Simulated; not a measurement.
Set up this calculation, as the native input.

```yaml
Task: single point
Functional: PBE
Potentials_or_basis: built-in PAW
Cutoff: "420 eV (not typed: the program's choice for these potentials)"
k_mesh: 10 × 10 × 10
Occupations: fermi-dirac, width 0.05 eV
Spin: collinear spin, ferromagnetic start
Starting_moments: "[0.0, 1.2] μB"
Fixed_moment: 1.2 μB
```

Crystal: NiPt.

```
Pt Ni
1.0
     1.35360    0.78150    4.22965
    -1.35360    0.78150    4.22965
     0.00000   -1.56300    4.22965
Pt Ni
1 1
Direct
  0.50000 0.50000 0.50000
  0.00000 0.00000 0.00000
```

The cell comes from a database or a generator and needn't be the stable form of this composition.

One way to write it, as run:

input.yaml

```yaml
crystal:
  lattice:
    - [1.3535998424, 0.7815012334, 4.2296453483]
    - [-1.3535998424, 0.7815012334, 4.2296453483]
    - [0.0, -1.5630024668, 4.2296453483]
  atoms:
    - { symbol: Pt, position: [0.5, 0.5, 0.5] }
    - { symbol: Ni, position: [0.0, 0.0, 0.0], spin: 1.2 }
hamiltonian:
  xc: pbe
  pseudopotentials: { kind: paw }
magnetization:
  spin_polarized: true
  initial_magnetization: 1.2
  spin_locking: { lock_magnetization: hard }
kpoints:
  mp_grid: { grid: [10, 10, 10] }
scf:
  occupations: { method: fermi_dirac, width: 0.05 }
  lower_state_search: "off"
output:
  forces: true
  stress: true
  eigenvalues: true
  write_density: true
  write_potential: true
  elf: true
  volumetric_format: npy
```

Potentials or basis: built-in PAW.

Launch:

```bash
$ dft run input.yaml --threads 2 --pin off --max-ram 5632MiB --backend cpu --events-out ev --progress --plain --runs-dir out
```

Results of the run:

```json
{
 "Pressure": "3.2 GPa",
 "Net moment": "1.20 μB per cell",
 "Absolute moment": "1.30 μB per cell",
 "Site moments": "Pt +0.36; Ni +0.88 μB"
}
```

Caveat: the total moment is fixed, so each spin has its own Fermi level; the thresholds are loose for stress.

It took 6.1 s on 2 threads of Arm Neoverse V2 (shared host), peak memory 0.4 GiB.
